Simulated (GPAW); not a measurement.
The system is Yb.

```
Yb
1.0
     0.00000    2.74310    2.74310
     2.74310    0.00000    2.74310
     2.74310    2.74310    0.00000
Yb
1
Direct
  0.00000 0.00000 0.00000
```

```yaml
Program: GPAW 26.7.0
Task: relaxation of cell and atoms
Functional: LDA
Potentials_or_basis: the program's PAW data sets (release 1.2.1) made for this functional
Cutoff: 800 eV
Basis: pw
k_mesh: 7 × 7 × 7
Occupations: fermi-dirac, width 0.05 eV
Spin: collinear spin, ferromagnetic start
Starting_moments: "[1.0] μB"
Hubbard_terms: Yb f U = 6 eV
```

At the start: pressure -2.2 GPa; volume 41.28 Å³/atom.

Question: Where does the relaxation end?

Answer: Over 4 steps the energy falls by 45.6 meV/atom and the volume is 35.41 Å³/atom (-14.2 %); space group Fm-3m (No. 225, to 0.05 Å); moment 0.00 μB per cell.

Step by step:
```csv
step,energy change (eV),largest force (eV/Å),pressure (GPa),volume (Å³)
1,0.0000,0.0000,-2.17,41.28
2,-0.0124,0.0000,-1.94,40.30
3,-0.0434,0.0000,0.59,34.24
4,-0.0456,0.0000,-0.07,35.41
```

Final structure:
```cif
data_structure
_symmetry_space_group_name_H-M 'P 1'
_symmetry_Int_Tables_number 1
_cell_length_a 3.6860
_cell_length_b 3.6860
_cell_length_c 3.6860
_cell_angle_alpha 60.000
_cell_angle_beta 60.000
_cell_angle_gamma 60.000
_cell_volume 35.41
loop_
_atom_site_label
_atom_site_type_symbol
_atom_site_fract_x
_atom_site_fract_y
_atom_site_fract_z
_atom_site_occupancy
Yb1 Yb 0.00000 0.00000 0.00000 1
```

Caveat: one-centre terms of the f shell are cut off; each step starts from the last one's moments, so a moment once lost doesn't come back; the real-space grid changes only in steps as the cell moves; the volume moved by -14 % from the deposited cell, more than functionals usually miss.

The LDA+U cell relaxation behind this took 3.1 min on one thread of Arm Neoverse V2. The host was shared with other jobs, which can slow a run.
